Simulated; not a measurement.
Nb: the change of energy less free atoms and pressure with volume scale

Results calculated with an electronic-structure code, not measured. Periodic Kohn-Sham DFT of a crystal at fixed atoms, scaled to volume_scale times the given cell; pressure positive in compression, energy less spherical unpolarised free atoms, largest_vzz the field gradient of largest size among the nuclei.

The cell before it is scaled or strained (space group Fm-3m, No. 225):
```
CELL_PARAMETERS angstrom
0.00000 2.11500 2.11500
2.11500 0.00000 2.11500
2.11500 2.11500 0.00000
ATOMIC_POSITIONS crystal
Nb 0.00000 0.00000 0.00000
```

Settings of every row: method all-electron LAPW; functional PBE; relativity scalar; k mesh 13x13x13; filling fermi-dirac; smearing width 0.08 eV; basis error target 0.25 meV/atom; nucleus gaussian.

Atom start moment: 0 on all atoms.

| row | volume scale | V (Å³/atom) | energy less free atoms (eV/atom) | pressure (GPa) |
| --- | --- | --- | --- | --- |
| 1 | 0.94 | 17.786 | -9.8322 | 10.022 |
| 2 | 0.95 | 17.976 | -9.8428 | 7.946 |
| 3 | 0.96 | 18.165 | -9.851 | 5.962 |
| 4 | 0.98 | 18.543 | -9.8607 | 2.261 |
| 5 | 0.99 | 18.733 | ? | ? |
| 6 | 1 | 18.922 | -9.862 | -1.109 |
| 7 | 1.01 | 19.111 | -9.8597 | -2.679 |
| 8 | 1.02 | 19.3 | -9.8557 | -4.176 |
| 9 | 1.04 | 19.679 | -9.8425 | -6.965 |
| 10 | 1.05 | 19.868 | -9.8335 | -8.262 |
| 11 | 1.06 | 20.057 | -9.823 | -9.499 |

Question: what energy less free atoms and pressure should row 5 give?

Worked fit of energy less free atoms. Take u = (V_r/V)^(2/3) − 1 with V_r = 19.017 Å³ an atom, which is twice the finite (Eulerian) strain; such expansions in the strain, on which the Birch-Murnaghan equation of state is built, carry the rest volume and the bulk modulus. The shown rows have u = 0.04562, 0.03824, 0.03103, 0.01697, 0.00334, -0.00328, -0.0098, -0.02255, -0.02876, -0.03487. Least squares give energy less free atoms = −9.86107 − 0.3428 × u + 21.428 × u² eV/atom; a straight line predicts inner rows, each left out in turn, worse (root mean square 0.012 against 5.4e-05 eV/atom). The rows lie off it by -0.0001, 0.0000, 0.0001, 0.0000, 0.0000, 0.0000, 0.0000, -0.0001, 0.0000, 0.0001. Its lowest point lies at u = 0.0080, or V = 18.79 Å³ an atom, and the curvature there gives the bulk modulus at fixed shape and fractions, B = (4/9)(1 + u)² E″(u)/V = 165 GPa. The withheld row has u = 0.01008, so the fit gives −9.86107 − 0.3428 × (0.01008) + 21.428 × (0.01008)² = -9.8623 eV/atom.

The calculation gave -9.8623 eV/atom. The fit meets it to the printed digit.

Worked fit of pressure. Take u = (V_r/V)^(2/3) − 1 with V_r = 19.017 Å³ an atom, which is twice the finite (Eulerian) strain; such expansions in the strain, on which the Birch-Murnaghan equation of state is built, carry the rest volume and the bulk modulus. The shown rows have u = 0.04562, 0.03824, 0.03103, 0.01697, 0.00334, -0.00328, -0.0098, -0.02255, -0.02876, -0.03487. Least squares give pressure = −1.9079 + 236.673 × u + 545.83 × u² GPa; a straight line predicts inner rows, each left out in turn, worse (root mean square 0.31 against 0.0038 GPa). The rows lie off it by -0.003, 0.005, 0.000, -0.005, 0.002, -0.001, -0.001, 0.002, 0.001, -0.002 (root mean square 0.0027 GPa). The pressure vanishes at u = 0.0079, or V = 18.79 Å³ an atom, and there the bulk modulus at fixed shape and fractions is B = −V dP/dV = (2/3)(1 + u) dP/du = 165 GPa. The withheld row has u = 0.01008, so the fit gives −1.9079 + 236.673 × (0.01008) + 545.83 × (0.01008)² = 0.533 GPa.

The calculation gave 0.536 GPa. The fit lies 0.003 GPa (0.015 % of the column's range) below it; its largest miss of a shown row is 0.005 GPa.

Cost: 11 timed runs behind this took 4.7 to 9.4 s of wall time each (median 4.8 s), on one thread of Arm Neoverse V2 or Intel Xeon 6975P-C (Granite Rapids). Launch command of the longest: `dft run input.yaml --threads 1 --pin off --max-ram 2048MiB --backend cpu --events-out ev --progress --plain --runs-dir out`. The hosts were shared with other jobs. The program was a development build.
